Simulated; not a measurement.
# TaC (Fm-3m): relaxation of cell and ions

What cell does TaC (Fm-3m) relax to? Aim: a relaxation of cell and ions, for TaC (Fm-3m), run from a script.

The COD entry's cell or inner coordinates are ideal or old and differ from later refinements, so a difference from it is no clean test against experiment.

Program: the Python package of the program. Level of theory: DFT LDA, plane waves, PAW. These are calculated values, not measurements.

### Step 1. The system

Symmetry: Fm-3m, No. 225, cubic system. The conventional cell has a = 4.446 Å, b = 4.446 Å, c = 4.446 Å, α = 90.00°, β = 90.00°, γ = 90.00°. Ta (site symmetry m-3m) is surrounded by 6 C at 2.22 Å. C (site symmetry m-3m) is surrounded by 6 Ta at 2.22 Å.

The script holds or builds the structure itself.

### Step 2. The script

Contents of vcrelax_tac.py:

```python
'''Cell relaxation of TaC.'''

import json
import warnings

import dft
import matplotlib.pyplot as plt
import numpy as np

def edges_and_angles(cell):
    cell = np.asarray(cell)
    a, b, c = np.linalg.norm(cell, axis=1)
    cosines = cell[1] @ cell[2] / (b * c), cell[0] @ cell[2] / (a * c), cell[0] @ cell[1] / (a * b)
    return (a, b, c, *np.degrees(np.arccos(cosines)))

warnings.simplefilter('ignore', dft.DeckWarning)

lattice = dft.Lattice.of(
    (0.0, 2.223, 2.223),
    (2.223, 0.0, 2.223),
    (2.223, 2.223, 0.0),
)
sites = [
    ('Ta', (0.0, 0.0, 0.0)),
    ('C', (0.5, 0.5, 0.5)),
]
crystal = dft.Crystal(lattice=lattice)
for symbol, position in sites:
    crystal = crystal.atom(symbol, position)

# edges free, angles fixed
setup = (
    crystal.calculation()
    .functional('lda')
    .basis(19 * dft.Ha)
    .kpoints(15, 15, 15)
    .occupations('cold')
    .relax(force_tolerance=0.01, fix_cell=['angles'])
)
result = setup.run(threads=1, pin='off', events_out='stream.ndjson')
with open('stream.ndjson') as stream:
    events = [json.loads(line) for line in stream]
steps = [e['data'] for e in events if e['event'] == 'relax_step']
summary = result.report
for s in steps:
    flag = '' if s['accepted'] else '  (rejected)'
    print('step %2d  E = %.5f eV  largest force component = %.4f eV/A%s' % (s['step'], s['lagrangian_ev'], s['allowed_force_max_ev_ang'], flag))

first, last = steps[0], steps[-1]
symbols = [site.symbol for site in result.lattice.sites]
print(f'energy gained {first["lagrangian_ev"] - last["lagrangian_ev"]:.4f} eV in {len(steps) - 1} steps')
for label, vectors in (('before', first['cell_ang']), ('after', result.lattice.cell_ang)):
    print(label, 'a b c (A) {:.4f} {:.4f} {:.4f}  angles {:.2f} {:.2f} {:.2f}'.format(*edges_and_angles(vectors)), f' V = {abs(np.linalg.det(vectors)):.3f} A^3')
print('final stress xx yy zz (GPa, compression positive):', np.round(np.diag(summary['stress_gpa']), 3) + 0.0)

change = np.array(last['positions_ang']) @ np.linalg.inv(last['cell_ang']) - np.array(first['positions_ang']) @ np.linalg.inv(first['cell_ang'])
moved = np.linalg.norm(change @ np.array(last['cell_ang']), axis=1)
print('displacement within the cell, strain taken out (A):', ' '.join(f'{s}:{d:.3f}' for s, d in zip(symbols, moved)))

fig, (top, bottom) = plt.subplots(2, 1, sharex=True, figsize=(4.5, 4))
top.plot([s['lagrangian_ev'] - last['lagrangian_ev'] for s in steps], 'o-')
top.set_ylabel('E - E(final) (eV)')
bottom.semilogy([max(s['allowed_force_max_ev_ang'], 1e-6) for s in steps], 's-')
bottom.set(xlabel='step', ylabel='largest force (eV/A)')
fig.tight_layout()
fig.savefig('relax.png', dpi=100)

print(f'free energy      {summary["free_energy_ev"]:.5f} eV')
print(f'per atom         {summary["free_energy_ev"] / len(result.lattice.sites):.5f} eV')
print(f'SCF iterations   {summary["n_iterations"]}  (converged: {summary["converged"]})')
```

### Step 3. Running it

On the command line:

```sh
> python vcrelax_tac.py
```

The log of the run:

```text
step  1  E = -9926.95915 eV  largest force component = 0.0000 eV/A
step  2  E = -9926.96647 eV  largest force component = 0.0000 eV/A
step  3  E = -9926.97036 eV  largest force component = 0.0000 eV/A
step  4  E = -9926.97037 eV  largest force component = 0.0000 eV/A
step  5  E = -9926.97033 eV  largest force component = 0.0000 eV/A
energy gained 0.0112 eV in 4 steps
before a b c (A) 3.1438 3.1438 3.1438  angles 60.00 60.00 60.00  V = 21.971 A^3
after a b c (A) 3.1211 3.1211 3.1211  angles 60.00 60.00 60.00  V = 21.499 A^3
final stress xx yy zz (GPa, compression positive): [-0.003 -0.003 -0.003]
displacement within the cell, strain taken out (A): Ta:0.000 C:0.000
free energy      -9926.97033 eV
per atom         -4963.48517 eV
SCF iterations   4  (converged: True)
```

Wall time 14 s (1 thread of Intel Xeon 6975P-C (Granite Rapids), shared host); peak memory 0.56 GiB.

### Step 4. Size and end state of the run

From the engine's report, whether the script printed it or not:

```tsv
item	value
SCF cycles in all	23
k-points solved	344
plane waves	537
bands	13
valence electrons	17
free energy (eV)	-9926.97033
Fermi level (eV)	20.236
pressure (GPa; positive when compressed)	0.00
```

### Step 5. How the relaxation went

Relaxation path:

| step | E - E(step 1) (eV/cell) | largest force component (eV/Å) | pressure (GPa) | volume (Å³) |
| --- | --- | --- | --- | --- |
| 1 | 0.0000 | 0.0000 | -7.45 | 21.97 |
| 2 | -0.0073 | 0.0000 | 4.68 | 21.23 |
| 3 | -0.0112 | 0.0000 | -0.16 | 21.51 |
| 4 | -0.0112 | 0.0000 | 0.00 | 21.50 |
| 5 | -0.0112 | 0.0000 | 0.00 | 21.50 |

Step 1 is the start. Step 5 repeats the geometry before it on a plane-wave basis chosen anew for that cell, so its energy need not be comparable with the rows above.

Lengths and angles in the start's conventional setting:

|  | before | after | change |
| --- | --- | --- | --- |
| a (Å) | 4.446 | 4.414 | -0.7 % |
| b (Å) | 4.446 | 4.414 | -0.7 % |
| c (Å) | 4.446 | 4.414 | -0.7 % |
| volume (Å³/atom) | 10.99 | 10.75 | -2.1 % |
| shortest distance (Å) | 2.223 | 2.207 | -0.7 % |
| space group (0.01 Å) | Fm-3m | Fm-3m | same |

### Step 6. Again, from the shell

Run from a file, the same calculation prints its log.

Contents of input.yaml:

```yaml
crystal:
  lattice:
    - [0.0, 2.223, 2.223]
    - [2.223, 0.0, 2.223]
    - [2.223, 2.223, 0.0]
  atoms:
    - { symbol: Ta, position: [0.0, 0.0, 0.0] }
    - { symbol: C, position: [0.5, 0.5, 0.5] }
basis:
  ecutwfc: 517.0163386738
kpoints:
  mp_grid: { grid: [15, 15, 15] }
hamiltonian:
  xc: lda
scf:
  occupations: { method: cold }
relax:
  f_tol: 0.01
  cell: { fix: [angles] }
```

On the command line:

```sh
> dft run input.yaml --threads 1 --pin off --max-ram 3072MiB --backend cpu --events-out ev --progress --plain --runs-dir out
```

The log of the run, cut to the lines that bear on the results:

```text
Warning: crystal.symmetry: narrowed to the stabiliser of the fixed cell quantities (relax.cell.fix) — unitary ops 48 → 12. The narrowing is safe, since a smaller group never makes results wrong: the run goes on under it, on as many k-points as the starting group would need, or more. [...]
Warning: RAYON_NUM_THREADS=1 ignored (pool sized by the plan → 1); use --threads N
[...]
Pseudopotentials: kind: paw
Pseudopotential: Ta, paw, valence charge 13, recommended cutoff 420 eV (normal), Ta.paw
Pseudopotential: C, paw, valence charge 4, recommended cutoff 420 eV (normal), C.paw
Functional definition: SPW92
[...]
Crystal: 2 atoms, lattice volume = 21.971 Å³
Basis set: ecut = 517.0163386738 eV, 561 PW (Γ)
Bands: 13, of which v1, the nominal top of the filled ones, is band 9 counted from 1 (8 counted from 0)
Symmetry: 12 space group operations
k-points: 344 of 3375
[...]
SCF iter   1: F=—  HF=-9926.962913 eV  |F-HF|=—  |Δ(HF+E_count)|=         —  Δρ=7.96e-3  dr2=1.62e-2  ethr=1.77e-3  ⟨swp⟩=5.6  Hψ=23873  notcnv=0
[...]
Free energy (F): -9926.970332 eV
[...]
E sigma→0 (E₀):  -9926.969882 eV
Entropy (-TS):   -0.001348 eV (-0.674 meV/atom)
Fermi energy:    20.235568 eV
[...]
--- Forces (eV/Å), atoms counted from 1 ---
  atom   1  Ta    -0.00000000    -0.00000000    -0.00000000
  atom   2  C      0.00000000     0.00000000     0.00000000
[...]
--- Stress (GPa, compression-positive) ---
       -0.002929      -0.000004      -0.000004
       -0.000004      -0.002929      -0.000004
       -0.000004      -0.000004      -0.002929
  P = ⅓ Tr σ = -0.0029 GPa (-0.029 kbar)
--- Relaxed structure (4 steps of the walk, 4 accepted, 1 SCFs on fresh bases) ---
  F+E_penalty+E_count = -9926.97033185 eV   max|allowed force component| = 1.381e-30 eV/Å   (the final SCF, on the basis selected at the relaxed cell)
  cell:  # Å, volume = 21.4989 Å³
    - [-8.289002675671698e-19, 2.2069633865981326, 2.2069633865981326]
    - [2.2069633865981326, 1.1385124408559504e-18, 2.2069633865981326]
    - [2.2069633865981326, 2.2069633865981326, 5.566109852967966e-19]
  atoms:
    - { symbol: Ta, position: [-1.804927598203201e-36, 9.024637990994204e-37, 1.8049275982034062e-36] }
    - { symbol: C, position: [0.5, 0.5, 0.5] }
```

Wall time 13 s (1 thread of Intel Xeon 6975P-C (Granite Rapids), shared host); peak memory 0.48 GiB.

Script and command line differ by 0.000 meV in the energy.

### Step 7. Summary of results

```
                                         quantity                                                                      value
                                      free energy                                         -9926.9703 eV (-4963.4852 eV/atom)
                          moves of the relaxation                                                                          3
energy gained (ahead of the last change of basis)                                                               5.6 meV/atom
                     last largest force component                                                                0.0000 eV/Å
                        relaxed conventional cell  a = 4.414 Å, b = 4.414 Å, c = 4.414 Å, α = 90.00°, β = 90.00°, γ = 90.00°
                           space group at the end                                                                      Fm-3m
```

**Reading.** Over 3 moves the cell shrank by 2.1 % in volume, and the space group stayed Fm-3m. What to keep in mind:
- Forces vanish by symmetry, so the ions can't move, and the end may be a saddle.
- Energies along a relaxation are free energies. Rows at an unchanged volume are solved on a plane-wave basis chosen afresh for that cell, so the energy jumps there and such rows are no steps of the walk.
- Edges and angles that the script prints are those of the cell as typed, here a primitive one.
- Of the deposited cell: the entry's cell lengths or inner coordinates differ somewhat from later room-temperature determinations.
- Spin-orbit coupling, which matters for elements this heavy, is left out.
